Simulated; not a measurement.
Here is a calculation.

Contents of input.yaml:

```yaml
crystal:
  lattice:
    - [2.2675, 1.3091417354, 3.938]
    - [-2.2675, 1.3091417354, 3.938]
    - [0.0, -2.6182834708, 3.938]
  atoms:
    - { symbol: Bi, position: [0.766, 0.766, 0.766] }
    - { symbol: Bi, position: [0.234, 0.234, 0.234] }
hamiltonian:
  xc: r2scan
  pseudopotentials: { kind: paw }
kpoints:
  mp_grid: { grid: [7, 7, 7] }
scf:
  occupations: { method: fermi_dirac, width: 0.05 }
output:
  forces: true
  stress: true
  eigenvalues: true
relax:
  f_tol: 0.01
  max_steps: 40
  cell: { stress_tol: 0.05, p_target: 30.0 }
```

Potentials or basis: built-in PAW.

The run is started by

```console
$ dft run input.yaml --threads 2 --pin off --max-ram 5632MiB --backend cpu --events-out ev --progress --plain --runs-dir out
```

**Question.** Predict the band gap on the k mesh.

**Answer.** None (metal or under the smearing width).

**Question.** What does it give for the relaxed volume?

**Answer.** 23.54 Å³/atom.

Final structure:
```yaml
crystal:
  lattice:
    - [1.61096, 0.93009, 5.23802]
    - [-1.61096, 0.93009, 5.23802]
    - [0.00000, -1.86018, 5.23802]
  atoms:
    - { symbol: Bi, position: [0.75000, 0.75000, 0.75000] }
    - { symbol: Bi, position: [0.25000, 0.25000, 0.25000] }
```

Caveat: the volume moved by over 15 %; spin-orbit coupling is left out, which moves the levels of the heavy elements; the PAW data sets come from PBE, with cores solved anew for the run's functional, which leaves a small shift of forces and pressure.

Run time: the r2SCAN cell relaxation behind this (2 atoms in its input) took 1.8 min (wall time) on 2 threads of Arm Neoverse V2, with a peak memory of 0.77 GiB. The host was shared, so the time is rough. The program was a development build.
